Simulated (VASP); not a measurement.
The system is TlF.

```
Tl F
1.0
     0.00000    2.74750    3.04000
     2.59000    0.00000    3.04000
     2.59000    2.74750    0.00000
Tl F
1 1
Direct
  0.00000 0.00000 0.00000
  0.50000 0.50000 0.50000
```

| Quantity | Value |
| --- | --- |
| Program | VASP 6.6.1 |
| Task | relaxation of cell and atoms |
| Functional | BLYP |
| Dispersion | D3(BJ) |
| Potentials or basis | VASP PAW PBE potentials, release 64 (Tl_d, F) |
| Cutoff | 600 eV |
| k mesh | 8 × 8 × 8 |
| Occupations | fermi-dirac, width 0.05 eV |
| Spin | no spin polarisation |

At the start: pressure 3.2 GPa; volume 21.63 Å³/atom.

Question: Where does the relaxation end?

Answer: Over 12 steps the energy falls by 207.8 meV/atom and the volume is 27.31 Å³/atom (+26.2 %); space group Fm-3m (No. 225, to 0.05 Å).

The path:
| step | energy change (eV) | largest force (eV/Å) | pressure (GPa) | volume (Å³) |
| --- | --- | --- | --- | --- |
| 1 | 0.0000 | 0.0000 | 3.17 | 43.27 |
| 2 | -0.1190 | 0.0000 | 8.84 | 45.97 |
| 3 | -0.3894 | 0.0000 | 2.26 | 54.27 |
| 4 | -0.1715 | 0.0000 | -6.74 | 62.20 |
| 5 | -0.3802 | 0.0000 | -3.25 | 56.16 |
| 6 | -0.3937 | 0.0000 | -0.80 | 55.08 |
| 7 | -0.3941 | 0.0000 | -0.29 | 54.92 |
| 8 | -0.4113 | 0.0000 | 0.26 | 54.54 |
| 9 | -0.4144 | 0.0000 | 1.07 | 54.29 |
| 10 | -0.3959 | 0.0000 | -3.38 | 56.16 |
| 11 | -0.4155 | 0.0000 | -0.11 | 54.63 |
| 12 | -0.4155 | 0.0000 | -0.07 | 54.61 |

Final structure:
```
Tl F
1.0
     0.00000    3.01396    3.02021
     2.99973    0.00000    3.02021
     2.99973    3.01396    0.00000
Tl F
1 1
Direct
  0.00000 0.00000 0.00000
  0.50000 0.50000 0.50000
```

Caveat: the volume moved by over 15 % at a fixed basis, so the end points are rough; the PAW data sets were made with another functional, which shifts forces and pressure a little.

Cost: the BLYP+D3(BJ) cell relaxation behind this (2 atoms in its input) took 4.4 min of wall time on one MPI rank of Intel Xeon 6975P-C (Granite Rapids). Launch command: `mpirun -np 1 vasp_std > vasp.out`. The host was shared, so the time is rough.
